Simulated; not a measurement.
Crystal: Sn2Pt.

```
Pt Sn
1.0
     0.00000    3.21250    3.21250
     3.21250    0.00000    3.21250
     3.21250    3.21250    0.00000
Pt Sn
1 2
Direct
  0.00000 0.00000 0.00000
  0.75000 0.75000 0.75000
  0.25000 0.25000 0.25000
```

Program: an electronic-structure code. Alike in all runs: potentials or basis built-in PAW; no spin polarisation; cell as given; k mesh 7 × 7 × 7; cutoff (eV) 420.

Question: Order these runs on this cell by their pressure, lowest first.
A. level PBEsol; smearing fermi-dirac 0.05 eV; points for each segment of the path 14
B. level PBE; smearing gaussian 0.011 eV
C. level LDA; smearing fermi-dirac 0.05 eV; points for each segment of the path 14

Answer: C (-0.9 GPa), A (1.7 GPa), B (6.5 GPa).

Caveats: the PAW data sets come from PBE, with cores solved anew for the run's functional, which leaves a small shift of forces and pressure (some runs).

Wall time of the runs with 3 atoms in the input: PBE single point, 1.4 s; LDA band structure, 5.7 s; PBEsol band structure, 5.9 s. They ran on one thread of Intel Xeon at 2.3 GHz. This isn't a like-for-like benchmark. The hosts were shared, and the program was a development build.
